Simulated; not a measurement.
# AgBr (Fm-3m): further runs

Aim: see how the results for AgBr move with the level of theory and the settings. Levels: HSE03, LDA, r2SCAN+U. Tasks: relaxation of cell and atoms, single point.

All numbers are computed with an electronic-structure code; they aren't measurements. Logs are shortened: lines on timing, memory, paths and dates and some standing lists are left out, and cuts for length are marked.

### Step 1. The structure

The structure is cubic, space group Fm-3m (No. 225). Conventional cell: a = 5.740 Å, b = 5.740 Å, c = 5.740 Å, α = 90.00°, β = 90.00°, γ = 90.00°. Ag (site symmetry m-3m) is surrounded by 6 Br at 2.87 Å. Around Br (site symmetry m-3m) lie 6 Ag at 2.87 Å.

### Step 2. Relaxation of cell and atoms, HSE03, spin-orbit coupling, no magnetisation

input.yaml

```yaml
crystal:
  lattice:
    - [0.0, 2.87015, 2.87015]
    - [2.87015, 0.0, 2.87015]
    - [2.87015, 2.87015, 0.0]
  atoms:
    - { symbol: Ag, position: [0.0, 0.0, 0.0] }
    - { symbol: Br, position: [0.5, 0.5, 0.5] }
hamiltonian:
  xc: { exchange: pbe, correlation: pbe, exx: { coeff: 0.25, omega: 0.3 } }
  pseudopotentials: { kind: paw_fr }
magnetization:
  noncollinear: true
  spin_orbit: true
kpoints:
  mp_grid: { grid: [5, 5, 5] }
scf:
  occupations: { method: cold, width: 0.15 }
output:
  forces: true
  stress: true
relax:
  f_tol: 0.01
  max_steps: 40
  cell: { stress_tol: 0.05 }
```

Potentials or basis: built-in PAW.

Started as:

```bash
> dft run input.yaml --threads 1 --pin off --max-ram 2560MiB --backend cpu --events-out ev --progress --plain --runs-dir out
```

Standard output:

```text
Warning: RAYON_NUM_THREADS=1 ignored (pool sized by the plan → 1); use --threads N
Engine: dft, x86_64-unknown-linux-gnu
Pseudopotentials: kind: paw_fr
Pseudopotential: Ag, paw_fr, valence charge 19, recommended cutoff 420 eV (normal), Ag.paw#standard-fr
Pseudopotential: Br, paw_fr, valence charge 7, recommended cutoff 420 eV (normal), Br.paw#standard-fr
Functional definition: unnamed
  parameter a_1 = 0.25
  parameter omega_1 = 0.3/angstrom
  exchange = pbe_x + (-a_1)*pbe_x_sr(omega_1) + a_1*exact_x_sr(omega_1)
  correlation = pbe_c
non-collinear run that drives no moment, with spin-orbit: no starting moment large enough to seed its density (crystal.atoms[].spin), no starting occupations that ask for one, no magnetisation constraint and no magnetic field, so the semilocal B_xc is pinned to zero
Crystal: 2 atoms, lattice volume = 47.287 Å³
Basis set: ecut = 420 eV, 941 PW (Γ), exchange–correlation on 60×60×60 points (8 copies of the dense FFT grid, shifted against one another)
Bands: 34, of which v1, the nominal top of the filled ones, is band 26 counted from 1 (25 counted from 0)
Symmetry: 48 space group operations + 48 with time reversal
Magnetic group: BNS 225.117 (UNI 1619), of the structure as read, at distance tolerance 3.6e-5 Å
k-points: 10 of 125
Projection manifold: j_resolved (fully-relativistic pseudo-atomic orbitals)
Non-local potential: Ag, projectors of the file, l = 0: 3, l = 1: 4, l = 2: 4, l = 3: 2
Non-local potential: Br, projectors of the file, l = 0: 2, l = 1: 4, l = 2: 4
PAW form: soft (Blöchl's): semilocal exchange-correlation on the pseudo side does not see the compensation charge
PAW frozen core: Ag, regenerated for the run's functional, and the local potential with it (the file was generated under x = pbe(κ = 0.804, μ = 0.2195149727645171), c = pbe(β = 0.06672455060314922))
PAW frozen core: Br, regenerated for the run's functional, and the local potential with it (the file was generated under x = pbe(κ = 0.804, μ = 0.2195149727645171), c = pbe(β = 0.06672455060314922))
PAW one-centre angular grid: Ag, 590 points (default); XC on 96 Gauss nodes
PAW one-centre angular grid: Br, 110 points (default); XC on 64 Gauss nodes
Initial density: superposition of atomic densities (chi_scale 0.1, normalization cell, long waves kept (reshape's long-wave potential 0.00 eV rms))
Initial wavefunctions: pseudopotential atomic-orbital guess
Functional: x = pbe(κ = 0.804, μ = 0.2195149727645171), c = pbe(β = 0.06672455060314922), warm-up for x = pbe(κ = 0.804, μ = 0.2195149727645171) + 0.25 (exact − pbe) at short range (hse, ω = 0.3 Å⁻¹), c = pbe(β = 0.06672455060314922)
SCF iter   1: F=—  HF=-10377.385375 eV  |F-HF|=—  |Δ(HF+E_count)|=         —  Δρ=4.37e-2  dr2=1.13e0  dr2_m=0.00e0 (ungated)  ethr=1.00e-1  |M|=0.00e0 ∫|m|=0.00e0 μB  |m|>n=0.0e0 m-floor=0.0e0 τ_xc=0.0e0  β_m=0.30  ⟨swp⟩=5.8  Hψ=1112  notcnv=0
preconditioner: auto → none  [insulator: Δε(μ)=0.741 eV  Ē_g=11.086 eV  σ=0.150 eV  W_gap=1.00  n_scr=14 (ndim 8)  ℏωp=22.9 eV  f_vac=0.007  D(μ)=0.00/eV (n_scr^D=0)]
iter 2 solved again at ethr=1.23e-4 eV; its pass at ethr=4.36e-3 eV (dr2=3.19e-2 eV) is discarded
SCF iter   2: F=—  HF=-10377.045845 eV  |F-HF|=—  |Δ(HF+E_count)|=   3.39e-1  S|Δr|=   1.03e-3  Δρ=9.99e-3  dr2=3.20e-2  dr2_m=0.00e0 (ungated)  ethr=1.23e-4  |M|=0.00e0 ∫|m|=0.00e0 μB  |m|>n=0.0e0 m-floor=0.0e0 τ_xc=0.0e0  β_m=0.32  ⟨swp⟩=2.2  Hψ=1502  notcnv=0
SCF iter   3: F=—  HF=-10377.040815 eV  |F-HF|=—  |Δ(HF+E_count)|=   5.04e-3  S|Δr|=   4.34e-5  Δρ=6.14e-3  dr2=5.59e-3  dr2_m=0.00e0 (ungated)  ethr=1.23e-4  |M|=0.00e0 ∫|m|=0.00e0 μB  |m|>n=0.0e0 m-floor=0.0e0 τ_xc=0.0e0  β_m=0.54  ⟨swp⟩=3.0  Hψ=670  notcnv=0
SCF iter   4: F=—  HF=-10377.042716 eV  |F-HF|=—  |Δ(HF+E_count)|=   1.79e-3  S|Δr|=   2.90e-4  Δρ=1.21e-3  dr2=2.63e-4  dr2_m=0.00e0 (ungated)  ethr=2.15e-5  |M|=0.00e0 ∫|m|=0.00e0 μB  |m|>n=0.0e0 m-floor=0.0e0 τ_xc=0.0e0  β_m=0.58  ⟨swp⟩=2.8  Hψ=646  notcnv=0
SCF iter   5: F=-10377.042966 eV  HF=-10377.042971 eV  |F-HF|=5.06e-6  |Δ(HF+E_count)|=   2.03e-4  S|Δr|=   1.35e-4  Δρ=1.44e-4  dr2=1.19e-5  dr2_m=0.00e0 (ungated)  ethr=1.01e-6  |M|=0.00e0 ∫|m|=0.00e0 μB  |m|>n=0.0e0 m-floor=0.0e0 τ_xc=0.0e0  ⟨swp⟩=3.0  Hψ=768  notcnv=0
SCF 1 stopped early in 5 iterations: F = -10377.042966 eV  dr2 = 1.19e-5
Projection manifold: j_resolved (fully-relativistic pseudo-atomic orbitals)
Initial density: handed on by an earlier stage of this run
[... 131 lines left out ...]
preconditioner: auto → none  [insulator: Δε(μ)=1.855 eV  Ē_g=11.938 eV  σ=0.150 eV  W_gap=1.00  n_scr=14 (ndim 8)  ℏωp=22.4 eV  f_vac=0.031  D(μ)=-0.00/eV (n_scr^D=0)]
SCF iter   2: F=—  HF=-10378.001772 eV  |F-HF|=—  |Δ(HF+E_count)|=   2.78e-9  S|Δr|=    0.00e0  Δρ=6.91e-7  dr2=5.16e-11  dr2_m=0.00e0 (ungated)  ethr=1.94e-11  |M|=0.00e0 ∫|m|=0.00e0 μB  |m|>n=0.0e0 m-floor=0.0e0 τ_xc=0.0e0  β_m=0.41  ⟨swp⟩=3.0  Hψ=752  notcnv=0
SCF iter   3: F=—  HF=-10378.001772 eV  |F-HF|=—  |Δ(HF+E_count)|=   1.36e-9  S|Δr|=    0.00e0  Δρ=4.41e-7  dr2=4.81e-11  dr2_m=0.00e0 (ungated)  ethr=1.48e-12 (applied; sched 1.00e-12)  |M|=0.00e0 ∫|m|=0.00e0 μB  |m|>n=0.0e0 m-floor=0.0e0 τ_xc=0.0e0  β_m=0.41  ⟨swp⟩=3.0  Hψ=733  notcnv=0
SCF iter   4: F=-10378.001772 eV  HF=-10378.001772 eV  |F-HF|=6.55e-11  |Δ(HF+E_count)|=  2.78e-10  S|Δr|=    0.00e0  Δρ=1.63e-7  dr2=4.13e-12  dr2_m=0.00e0 (ungated)  ethr=1.17e-12 (applied; sched 1.00e-12)  |M|=0.00e0 ∫|m|=0.00e0 μB  |m|>n=0.0e0 m-floor=0.0e0 τ_xc=0.0e0  ⟨swp⟩=2.0  Hψ=600  notcnv=0
SCF 12 converged in 4 iterations: F = -10378.001772 eV  dr2 = 4.13e-12
  Residual-converged pass: ⟨swp⟩=4.0  Hψ=988  notcnv=0  max |occ|·‖R‖ = 8.5e-9 eV (tolerance 1.0e-8 eV)  dr2=3.62e-12  dr2_m=0.00e0 (ungated)  dr2_onsite=6.43e-13  max |Δocc| = 1.4e-22
hybrid outer 2: dexx = +5.017e-10 eV, tail = 2.60e-11 eV, Δε = 1.69e-4 eV (about 5.87e-6 eV left of the loop's levels)
relax step   4: F+E_penalty+E_count = -10378.00177237 eV  Δ(F+E_penalty+E_count) = -1.455e-3 eV  max|allowed force component| = 2.757e-25 eV/Å  Δτ_max = 0.0000 Å  P = -0.036 GPa  Ω = 49.685 Å³  stress off target by 3.61e-2 GPa  SCF on the basis re-selected at this cell (its energy is not comparable with the rows above)  (9 SCF iters)
basis re-selected at this cell: Δ(F+E_penalty+E_count) = -1.455e-3 eV, ΔP = -0.007 GPa vs the last step (what re-selecting the basis moved, of the pressure what is left beyond the Pulay correction that the steps carried, after the strain that the cell walked since its last selection, with what the two solves' SCF thresholds leave and, on support functions, any second-order correction that the steps lacked; it is no measure of the basis error at this ecutwfc). This SCF's stress stands 3.61e-2 GPa from its target on what of the cell is left free (relax.cell.stress_tol is 5.00e-2 GPa) and its largest allowed force component is 2.76e-25 eV/Å (relax.f_tol is 1.00e-2 eV/Å): within both
hybrid SCF converged: 2 outer / 9 inner (+0 warm-up), last move |dexx| = 5.02e-10 eV, tail = 2.60e-11 eV
Magnetization: |M| = 0.0000 μB,  M = (+0.0000, +0.0000, +0.0000) μB
Absolute magnetization: 0.0000 μB (∫|m|)
  site 0: m = (+0.0000, +0.0000, +0.0000) μB, |m| = 0.0000 μB  (R = 1.20 Å)
  site 1: m = (+0.0000, +0.0000, +0.0000) μB, |m| = 0.0000 μB  (R = 1.20 Å)
Free energy (F): -10378.001772 eV
Frozen-core exchange: fock
Harris-Foulkes:  -10378.001772 eV  (|F-HF|=6.55e-11)
Internal energy: -10378.001772 eV  (E = F + TS)
E sigma→0 (E₀):  -10378.001772 eV
Fermi energy:    7.639267 eV
Step filling:    the computed levels leave a gap of 1.8547 eV = 12.4 smearing widths at the electron count; against every level under it full and every level over it empty, smearing changes F+E_penalty+E_count by -2.31e-19 meV and its σ→0 estimate by -3.24e-17 meV
--- Per-component energies (eV) ---
  E_band       = -431.028269
  E_kinetic    = 662.144236
  E_local      = -3402.801788  (includes V_loc(G=0)·N_el)
  E_nonlocal   = 153.445600
  E_hartree    = 1489.926500
  E_xc         = -358.544382
  E_vxc        = -269.878955  (∫ρ·V_xc dr)
  E_exx        = -88.902275  (= α·E_x^exact, valence–valence)
  E_paw        = -6155.531459  (= ΣΔE_a)
  E_vpaw       = -375.986042  (= ΣTr[D̂ρ^β])
  E_aug_tail   = 0.000311  (compensation charges beyond the density's cutoff)
  E_ewald      = -2676.809236
  E_core_change = -0.929281  (= ΣΔE_core)
  E_smearing   = 0.000000  (= −TS)
  E_closure    = -0.000000  (closes the sum)
  Σ components = -10378.001772   (vs F -10378.001772, Δ=0.00e0)
--- Forces (eV/Å), atoms counted from 1 ---
  atom   1  Ag    -0.00000000     0.00000000     0.00000000
  atom   2  Br     0.00000000    -0.00000000    -0.00000000
  max |Σ_I F_I| component: 2.76e-25 eV/Å
--- Stress (GPa, compression-positive) ---
       -0.036110      -0.000000      -0.000000
       -0.000000      -0.036110      -0.000000
       -0.000000      -0.000000      -0.036110
  P = ⅓ Tr σ = -0.0361 GPa (-0.361 kbar)
--- Band table (eV; the first three rows and the last of 10) ---
  k-point 0: bands = ["-87.5135", "-87.5135", "-53.3170", "-53.3170", "-48.1637", "-48.1637", "-48.1637", "-48.1637", "-9.0727", "-9.0727", "3.1615", "3.1615", "3.1615", "3.1615", "3.7171", "3.7171", "3.7171", "3.7171", "3.7359", "3.7359", "4.5804", "4.5804", "5.1656", "5.1656", "5.1656", "5.1656", "8.4492", "8.4492", "17.6669", "17.6669"]
  k-point 1: bands = ["-87.5135", "-87.5135", "-53.3171", "-53.3171", "-48.1641", "-48.1641", "-48.1637", "-48.1637", "-8.9314", "-8.9314", "2.8168", "2.8168", "2.8557", "2.8557", "2.9720", "2.9720", "3.6472", "3.6472", "3.6540", "3.6540", "4.3053", "4.3053", "5.5733", "5.5733", "5.8080", "5.8080", "10.0466", "10.0466", "15.4495", "15.4495"]
  k-point 2: bands = ["-87.5135", "-87.5135", "-53.3173", "-53.3173", "-48.1647", "-48.1647", "-48.1639", "-48.1639", "-8.6849", "-8.6849", "1.7875", "1.7875", "2.3508", "2.3508", "2.3682", "2.3682", "3.7059", "3.7059", "3.7562", "3.7562", "4.3086", "4.3086", "6.3990", "6.3990", "6.5945", "6.5945", "11.4498", "11.4498", "14.3863", "14.3863"]
  k-point 9: bands = ["-87.5135", "-87.5135", "-53.3173", "-53.3173", "-48.1647", "-48.1647", "-48.1643", "-48.1643", "-8.6047", "-8.6047", "2.2900", "2.2900", "2.5068", "2.5068", "2.8892", "2.8892", "3.6550", "3.6550", "3.8562", "3.8562", "4.4039", "4.4039", "4.4462", "4.4462", "5.5350", "5.5350", "11.5218", "11.5218", "14.3434", "14.3434"]
  guard bands above this table: 4 of the run's 34 bands. The solve was not asked for them (output.publish_guard_bands: true or output.eigenvalues: true publishes all)
--- Relaxed structure (3 steps of the walk, 3 accepted, 1 SCFs on fresh bases) ---
  F+E_penalty+E_count = -10378.00177237 eV   max|allowed force component| = 2.757e-25 eV/Å   (the final SCF, on the basis selected at the relaxed cell)
  cell:  # Å, volume = 49.6855 Å³
    - [-2.3438711351319713e-33, 2.917874097994737, 2.917874097994737]
    - [2.917874097994737, -9.235361809623257e-34, 2.917874097994737]
    - [2.917874097994737, 2.917874097994737, -2.3566095652142116e-34]
  atoms:
    - { symbol: Ag, position: [-7.157553695857277e-34, 8.49959501382801e-34, 8.499595013804681e-34] }
    - { symbol: Br, position: [0.5, 0.5, 0.5] }
```

Wall time 5.9 min (1 thread of Intel Xeon Platinum 8375C at 2.90GHz (Ice Lake), shared host); peak memory 1.4 GiB.

What came out:

```yaml
Free_energy: -10378.0018 eV
Relaxed_volume: 24.84 Å³/atom
Relaxed_cell: a = 4.126 Å, b = 4.126 Å, c = 4.126 Å, α = 60.00°, β = 60.00°, γ = 60.00°
Space_group_after_relaxing_to_0.05_Å: Fm-3m (No. 225)
Energy_gained_by_relaxing: 7.5 meV/atom
Ionic_steps: 4
Pressure_after_relaxing: 0.0 GPa
Band_gap_on_the_k_mesh: 1.85 eV, indirect (least direct gap 3.28 eV)
```

Step by step:
| step | energy change (eV) | largest force (eV/Å) | volume (Å³) |
| --- | --- | --- | --- |
| 1 | 0.0000 | 0.0000 | 47.29 |
| 2 | -0.0130 | 0.0000 | 50.01 |
| 3 | -0.0135 | 0.0000 | 49.69 |
| 4 | -0.0149 | 0.0000 | 49.69 |

Final structure:
```xyz
2
Lattice="0.0000 2.9179 2.9179 2.9179 0.0000 2.9179 2.9179 2.9179 0.0000" Properties=species:S:1:pos:R:3 pbc="T T T"
Ag    0.0000    0.0000    0.0000
Br    2.9179    2.9179    2.9179
```

Levels at points of the mesh, in eV from the valence-band top:
```
           k point  band 23  band 24  band 25  band 26  band 27  band 28  band 29  band 30
(0.00, 0.00, 0.00)    -1.43    -1.43    -1.43    -1.43     1.85     1.85    11.07    11.07
```

Caveat: the magnetic or orbital state may not be the lowest; odd divisions of the mesh miss points on the zone boundary, where band edges often lie, so the gap on the mesh can be too wide; the plane-wave basis is chosen anew once the cell has moved, so the energies of steps on either side of that aren't comparable; the PAW data sets come from PBE, with cores solved anew for the run's functional, which leaves a small shift of forces and pressure. Zero-point motion and thermal expansion aren't in these numbers.

### Step 3. Single point, LDA (cell strained at random at fixed volume)

input.yaml

```yaml
crystal:
  lattice:
    - [-0.069622, 2.835064, 2.89688]
    - [2.813647, -0.043765, 2.871023]
    - [2.822632, 2.818192, -0.05275]
  atoms:
    - { symbol: Ag, position: [0.0, 0.0, 0.0] }
    - { symbol: Br, position: [0.5, 0.5, 0.5] }
hamiltonian:
  xc: lda
  pseudopotentials: { kind: paw, xc_functional: lda, accuracy: standard }
kpoints:
  mp_grid: { grid: [8, 8, 8] }
scf:
  occupations: { method: fermi_dirac, width: 0.025 }
output:
  forces: true
  stress: true
  eigenvalues: true
```

Potentials or basis: JTH PAW LDA.

Started as:

```bash
> dft run input.yaml --threads 1 --pin off --max-ram 2560MiB --backend cpu --events-out ev --progress --plain --runs-dir out
```

It took 28 s on 1 thread of Intel Xeon Platinum 8375C at 2.90GHz (Ice Lake), shared host; peak memory 1.2 GiB.

The run converged. Its results:

| Item | Value |
| --- | --- |
| Free energy | -7391.1981 eV |
| Pressure | -4.2 GPa |
| Band gap on the k mesh | 0.29 eV, indirect (least direct gap 2.19 eV) |

Stress tensor (GPa, compression positive):
```
-4.04  0.20  0.25
 0.20 -4.02  0.08
 0.25  0.08 -4.42
```

Levels at points of the mesh, in eV from the valence-band top:
```
              k point  band 7  band 8  band 9  band 10  band 11  band 12
   (0.00, 0.00, 0.00)   -2.10   -2.02   -1.89     0.29     9.61     9.74
  (0.00, 0.00, -0.50)   -2.28   -0.16    0.00     3.44     6.27     6.53
  (0.00, -0.50, 0.00)   -2.27   -0.14   -0.03     3.41     6.29     6.33
 (0.00, -0.50, -0.50)   -2.52   -2.51   -2.43     1.26     6.83     8.78
  (-0.50, 0.00, 0.00)   -2.31   -0.15   -0.02     3.48     6.26     6.49
 (-0.50, 0.00, -0.50)   -2.52   -2.51   -2.43     1.25     6.82     8.82
 (-0.50, -0.50, 0.00)   -2.51   -2.51   -2.43     1.28     6.95     8.61
(-0.50, -0.50, -0.50)   -2.23   -0.14   -0.01     3.32     6.23     6.34
```

### Step 4. Single point, r2SCAN+U, spin-orbit coupling, no magnetisation

input.yaml

```yaml
crystal:
  lattice:
    - [0.0, 2.87015, 2.87015]
    - [2.87015, 0.0, 2.87015]
    - [2.87015, 2.87015, 0.0]
  atoms:
    - { symbol: Ag, position_ang: [0.0, 0.0, 0.0] }
    - { symbol: Br, position_ang: [2.87015, 2.87015, 2.87015] }
hamiltonian:
  xc: r2scan
  pseudopotentials: { kind: nc_fr, accuracy: standard }
  hubbard:
    sites: [{ species: Ag, l: d, u_eff: 4.0 }]
    projectors: all-electron-ortho-atomic
magnetization:
  noncollinear: true
  spin_orbit: true
kpoints:
  mp_grid: { grid: [8, 8, 8] }
scf:
  occupations: { method: fermi_dirac, width: 0.1 }
output:
  forces: true
  stress: true
  eigenvalues: true
  write_density: true
  write_potential: true
  elf: true
  volumetric_format: npy
```

Potentials or basis: PseudoDojo standard (PBE files).

Started as:

```bash
> dft run input.yaml --threads 1 --pin off --max-ram 2560MiB --backend cpu --events-out ev --progress --plain --runs-dir out
```

Run time: 63 s. Hardware: 1 thread of Intel Xeon Platinum 8375C at 2.90GHz (Ice Lake), shared host; peak memory 1.2 GiB.

The run converged. Its results:

| Property | Result |
| --- | --- |
| Free energy | -4693.4944 eV |
| Pressure | 1.1 GPa |
| Band gap on the k mesh | 1.66 eV, indirect (least direct gap 3.01 eV) |

Levels at points of the mesh, in eV from the valence-band top:
```tsv
k point	band 23	band 24	band 25	band 26	band 27	band 28	band 29	band 30
(0.00, 0.00, 0.00)	-1.35	-1.35	-1.35	-1.35	1.66	1.66	10.92	10.92
(0.00, 0.00, -0.50)	-0.22	-0.22	0.00	0.00	4.72	4.72	7.62	7.62
(0.00, -0.50, -0.50)	-2.58	-2.58	-2.26	-2.26	2.59	2.59	7.94	7.94
```

Caveat: the meta-GGA runs on potentials made for a GGA; the potentials were made for another functional, which shifts forces and pressure.

### Step 5. Summary

| task | level | potentials or basis | spin | U | cell | k mesh | cutoff (eV) | smearing | hubbard projectors | double counting | other keys | gap on the mesh (eV) | pressure (GPa) |
| --- | --- | --- | --- | --- | --- | --- | --- | --- | --- | --- | --- | --- | --- |
| relaxation of cell and atoms | HSE03 | built-in PAW | SOC, no magnetisation | - | relaxed | 5 × 5 × 5 | 420 | cold 0.15 eV | - | - | hamiltonian.pseudopotentials = kind paw_fr; … | 1.85 | 0.0 |
| single point | LDA | JTH PAW LDA | off | - | cell strained at random at fixed volume | 8 × 8 × 8 | 1380 | fermi-dirac 0.025 eV | - | - | - | 0.29 | -4.2 |
| single point | r2SCAN+U | PseudoDojo standard (PBE files) | SOC, no magnetisation | Ag d U = 4 eV | as given | 8 × 8 × 8 | 1116 | fermi-dirac 0.1 eV | all-electron-ortho-atomic | fll (the default) | scf.occupations.method = fermi_dirac; scf.occupations.width = 0.1 | 1.66 | 1.1 |

Caveats: the magnetic or orbital state may not be the lowest (some runs); odd divisions of the mesh miss points on the zone boundary, where band edges often lie, so the gap on the mesh can be too wide (some runs); the plane-wave basis is chosen anew once the cell has moved, so the energies of steps on either side of that aren't comparable (some runs); the PAW data sets come from PBE, with cores solved anew for the run's functional, which leaves a small shift of forces and pressure (some runs); the meta-GGA runs on potentials made for a GGA (some runs); the potentials were made for another functional, which shifts forces and pressure (some runs).

Total energies depend on the potentials used, so only differences within one code and one set of settings carry meaning.
